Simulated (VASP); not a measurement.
Crystal: GeP3.

```
CELL_PARAMETERS angstrom
3.52500 2.03516 3.31067
-3.52500 2.03516 3.31067
0.00000 -4.07032 3.31067
ATOMIC_POSITIONS crystal
Ge 0.26900 0.26900 0.26900
Ge 0.73100 0.73100 0.73100
P 0.79700 0.25200 0.79700
P 0.79700 0.79700 0.25200
P 0.25200 0.79700 0.79700
P 0.20300 0.74800 0.20300
P 0.74800 0.20300 0.20300
P 0.20300 0.20300 0.74800
```

| Property | Result |
| --- | --- |
| Program | VASP 6.6.1 |
| Task | relaxation of cell and atoms |
| Functional | PBE |
| Potentials or basis | VASP PAW PBE potentials, release 64 (Ge_d, P) |
| Cutoff | 520 eV |
| k mesh | 6 × 6 × 6 |
| Occupations | gaussian, width 0.1 eV |
| Spin | no spin polarisation |

At the start: pressure 7.4 GPa; volume 17.81 Å³/atom.

How do energy, volume and symmetry change on relaxing?

Over 20 steps the energy falls by 65.5 meV/atom and the volume is 18.43 Å³/atom (+3.5 %); space group R-3m (No. 166, to 0.05 Å).

The path:
```tsv
step	energy change (eV)	largest force (eV/Å)	pressure (GPa)	volume (Å³)
1	0.0000	1.9407	7.38	142.50
2	-0.0874	0.9755	-7.12	160.11
3	-0.4484	0.2927	-1.33	151.12
4	-0.4485	0.3103	-1.18	150.94
5	-0.4862	0.2120	-0.63	148.67
6	-0.5033	0.2079	0.88	144.25
7	-0.5068	0.1702	0.46	145.54
8	-0.5108	0.1194	-0.22	146.31
9	-0.5108	0.1180	-0.29	146.33
10	-0.5149	0.0971	-0.18	146.27
11	-0.5213	0.0501	0.08	146.11
12	-0.5216	0.0453	0.12	146.06
13	-0.5228	0.0209	0.07	146.45
14	-0.5230	0.0436	0.03	146.77
15	-0.5230	0.0388	0.08	146.72
16	-0.5234	0.0235	-0.06	147.14
17	-0.5234	0.0161	-0.12	147.35
18	-0.5237	0.0220	0.01	147.31
19	-0.5237	0.0275	0.06	147.30
20	-0.5240	0.0065	0.01	147.44
```

Final structure:
```yaml
crystal:
  lattice:
    - [3.54289, 2.04549, 3.39078]
    - [-3.54289, 2.04549, 3.39078]
    - [0.00000, -4.09097, 3.39078]
  atoms:
    - { symbol: Ge, position: [0.26193, 0.26193, 0.26193] }
    - { symbol: Ge, position: [0.73807, 0.73807, 0.73807] }
    - { symbol: P, position: [0.78805, 0.26521, 0.78805] }
    - { symbol: P, position: [0.78805, 0.78805, 0.26521] }
    - { symbol: P, position: [0.26521, 0.78805, 0.78805] }
    - { symbol: P, position: [0.21195, 0.73479, 0.21195] }
    - { symbol: P, position: [0.73479, 0.21195, 0.21195] }
    - { symbol: P, position: [0.21195, 0.21195, 0.73479] }
```

Timing: the PBE cell relaxation behind this (8 atoms in its input) needed 13 min (wall time) on 4 MPI ranks of Intel Xeon Platinum 8375C (Ice Lake). The command was `mpirun -np 4 vasp_std > vasp.out`. The host was shared with other jobs.
